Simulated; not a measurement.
## Donors, acceptors and traps in GaN (P6_3mc)

Plane-wave DFT, PBE, scalar-relativistic PAW potentials, cutoff 420 eV, no spin-orbit coupling; collinear spin where a cell may carry moments. Host GaN (P6_3mc), Kohn–Sham gap 1.71 eV. Supercells of the given numbers of host atoms, atoms relaxed at the host's cell, one site and start each; cells this small leave errors of tenths of an eV. Charged cells carry image-charge and alignment terms; levels count from the valence band top.

```tsv
defect	host atoms	levels between neighbouring charges (eV)
Ga interstitial, started among 3 Ga, 3 N	48	(+3/+2) 1.19, (+2/+1) 1.46, (+1/0) over the conduction bottom
N vacancy (site b)	48	(+2/+1) under the valence top, (+1/0) over the conduction bottom
Y on a Ga site (b)	36	(+1/0) under the valence top, (0/-1) over the conduction bottom
Co on a Ga site (b)	48	(+1/0) 0.37, (0/-1) 1.17
Cu on a Ga site (b)	48	(+1/0) 0.07, (0/-1) 0.84
Ge on a Ga site (b)	48	(+1/0) over the conduction bottom, (0/-1) over the conduction bottom
```

**Question.** Which charge does each defect take with the Fermi level 0.1 eV inside either band edge, and what does it do to the carriers?

**Answer.** A charge q is lowest where E(q) + qE_F is least, so a level marks the Fermi energy at which two charges cost the same; where a level to a lower charge lies under the one before it, the charge between is skipped.
- Ga interstitial, started among 3 Ga, 3 N: +3 near the valence top, +1 near the conduction bottom; multiple donor, with at least one deep level in the gap and its highest level within 0.2 eV of the conduction band or above it (partly filled band).
- N vacancy (site b): +1 near the valence top, +1 near the conduction bottom; donor with its level within 0.2 eV of the conduction band or above it (partly filled band).
- Y on a Ga site (b): 0 near the valence top, 0 near the conduction bottom; neutral across this gap.
- Co on a Ga site (b): +1 near the valence top, -1 near the conduction bottom; amphoteric: it gives electrons in p-type and takes them in n-type material.
- Cu on a Ga site (b): 0 near the valence top, -1 near the conduction bottom; deep acceptor.
- Ge on a Ga site (b): +1 near the valence top, +1 near the conduction bottom; donor with its level within 0.2 eV of the conduction band or above it (partly filled band).

Where marked, a charge state leaves a partly filled band, of the host or of a defect level that is degenerate or spread by the small cell, so the level is doubtful. Only the charges computed compete, so others of either sign may be missing and a defect may be amphoteric. Interstitials started at symmetric sites, while split, bond-centred or paired forms often lie far lower and have other levels. A level outside the gap means that the carrier costs less in a host band than on the defect. Shallow levels can't be resolved in cells this small, and a functional that widens the gap moves the band edges away from deep levels, so a level near an edge here may be deep in the real crystal.

Cost: about 210 core-minutes for the runs cited, on Intel Xeon Platinum 8259CL (Skylake/Cascade Lake), Intel Xeon 6975P-C (Granite Rapids), Arm Neoverse V1 (shared hosts).